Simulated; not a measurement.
# InNi3N (Pm-3m): a run that goes wrong, beside a sound one

A flawed run on InNi3N and a sound one for comparison.

Everything below comes from runs of the program. Logs are shortened: lines on timing, memory, paths and dates and some standing lists are left out, and cuts for length are marked.

### 1 The crystal as given

The structure is cubic, space group Pm-3m (No. 221). The conventional cell has a = 3.840 Å, b = 3.840 Å, c = 3.840 Å, α = 90.00°, β = 90.00°, γ = 90.00°. In (site symmetry m-3m) is surrounded by 12 Ni at 2.72 Å. Ni (site symmetry 4/mmm) is surrounded by 2 N at 1.92 Å. N (site symmetry m-3m) has 6 Ni at 1.92 Å as nearest neighbours.

The cell comes from a database or a generator and needn't be the stable form of this composition.

### 2 A run with an altered input

input.yaml reads:

```yaml
crystal:
  lattice:
    - [3.83985571, 0.0, 0.0]
    - [0.0, 3.83985571, 0.0]
    - [0.0, 0.0, 3.83985571]
  atoms:
    - { symbol: In, position: [0.0, 0.0, 0.0] }
    - { symbol: Ni, position: [0.0, 0.5, 0.5], spin: 1.0 }
    - { symbol: Ni, position: [0.5, 0.0, 0.5], spin: 1.0 }
    - { symbol: Ni, position: [0.5, 0.5, 0.0], spin: 1.0 }
    - { symbol: "N", position: [0.5, 0.5, 0.5] }
hamiltonian:
  xc: r2scan
  pseudopotentials: { kind: paw }
magnetization:
  spin_polarized: true
kpoints:
  mp_grid: { grid: [7, 7, 7] }
  band_path:
    path:
      - [[0.0, 0.0, 0.0], [0.0, 0.5, 0.0], [0.5, 0.5, 0.0], [0.0, 0.0, 0.0], [0.5, 0.5, 0.5], [0.0, 0.5, 0.0]]
      - [[0.5, 0.5, 0.0], [0.5, 0.5, 0.5]]
    npoints: 14
scf:
  occupations: { method: fermi_dirac, width: 0.05 }
  n_extra_bands: 12
  mixing_beta: 400
  max_iter: 100
output:
  forces: true
  stress: true
  eigenvalues: true
  fatbands: false
```

Potentials or basis: built-in PAW.

On the command line:

```bash
dft run input.yaml --threads 2 --pin off --max-ram 5632MiB --backend cpu --events-out ev --progress --plain --runs-dir out
```

Standard output:

```text
Error: YAML parse error: error: line 27 column 3: unknown field `mixing_beta`, expected one of max_iter, algorithm, n_extra_bands, self_checks, convergence, lower_state_search, omitted_lower_state_checks, lower_solution_reach, mixing, occupations, eigensolver, initial_density, exx
  --> <input>:27:3
   |
25 |   occupations: { method: fermi_dirac, width: 0.05 }
26 |   n_extra_bands: 12
27 |   mixing_beta: 400
   |   ^ unknown field `mixing_beta`, expected one of max_iter, algorithm, n_extra_bands, self_checks, convergence, lower_state_search, omitted_lower_state_checks, lower_solution_reach, mixing, occupations, eigensolver, initial_density, exx
28 |   max_iter: 100
29 | output:
   |
```

Wall time 0.03 s (2 threads of Intel Xeon Platinum 8259CL at 2.50GHz (Skylake/Cascade Lake), shared host); peak memory 0.031 GiB.

The program refused the input. The fault, put in on purpose: a keyword of another program (scf.mixing_beta = 400).

### 3 Band structure, r2SCAN, collinear spin, ferromagnetic start

input.yaml, as its differences from that of step 2:

```diff
@@ -26,4 +26,2 @@
   n_extra_bands: 12
-  mixing_beta: 400
-  max_iter: 100
 output:
@@ -32,2 +30,2 @@
   eigenvalues: true
-  fatbands: false
+  fatbands: true
```

Potentials or basis: built-in PAW.

On the command line:

```bash
dft run input.yaml --threads 2 --pin off --max-ram 5632MiB --backend cpu --events-out ev --progress --plain --runs-dir out
```

Run time: 37 s. Hardware: 2 threads of Intel Xeon Platinum 8259CL at 2.50GHz (Skylake/Cascade Lake), shared host; peak memory 0.66 GiB.

The run converged. Its results:

- Free energy: -23533.2009 eV
- Pressure: -0.4 GPa
- Band gap on the k mesh: none (metal or under the smearing width)
- Net moment: 0.00 μB per cell
- Absolute moment: 0.00 μB per cell

Levels at the corners of the path, in eV from the Fermi level:
Spin up:
```
point  band 34  band 35  band 36  band 37  band 38  band 39
    Γ    -1.03    -1.03    -0.80     1.05     2.53     2.53
    X    -1.03    -0.86    -0.86     1.26     1.68     4.04
    M    -0.95    -0.60    -0.60    -0.19     3.37     3.47
    Γ    -1.03    -1.03    -0.80     1.05     2.53     2.53
    R    -1.00    -1.00    -1.00     0.63     0.63     0.63
    X    -1.03    -0.86    -0.86     1.26     1.68     4.04
    M    -0.95    -0.60    -0.60    -0.19     3.37     3.47
    R    -1.00    -1.00    -1.00     0.63     0.63     0.63
```
Spin down:
| point | band 32 | band 33 | band 34 | band 35 | band 36 | band 37 | band 38 | band 39 | band 40 | band 41 |
| --- | --- | --- | --- | --- | --- | --- | --- | --- | --- | --- |
| Γ | -1.59 | -1.03 | -1.03 | -1.03 | -0.80 | 1.05 | 2.53 | 2.53 | 2.53 | 5.24 |
| X | -1.73 | -1.33 | -1.03 | -0.86 | -0.86 | 1.26 | 1.68 | 4.04 | 4.04 | 6.31 |
| M | -1.71 | -1.39 | -0.95 | -0.60 | -0.60 | -0.19 | 3.37 | 3.47 | 3.47 | 6.92 |
| Γ | -1.59 | -1.03 | -1.03 | -1.03 | -0.80 | 1.05 | 2.53 | 2.53 | 2.53 | 5.24 |
| R | -1.35 | -1.35 | -1.00 | -1.00 | -1.00 | 0.63 | 0.63 | 0.63 | 1.55 | 7.97 |
| X | -1.73 | -1.33 | -1.03 | -0.86 | -0.86 | 1.26 | 1.68 | 4.04 | 4.04 | 6.31 |
| M | -1.71 | -1.39 | -0.95 | -0.60 | -0.60 | -0.19 | 3.37 | 3.47 | 3.47 | 6.92 |
| R | -1.35 | -1.35 | -1.00 | -1.00 | -1.00 | 0.63 | 0.63 | 0.63 | 1.55 | 7.97 |

Caveat: the magnetic or orbital state may not be the lowest; spin-orbit coupling is left out, which moves the levels of the heavy elements; the PAW data sets come from PBE, with cores solved anew for the run's functional, which leaves a small shift of forces and pressure; the starting moments weren't kept. With open d or f shells a metallic result of r2SCAN can be an artefact of self-interaction; +U or a hybrid may open a gap.
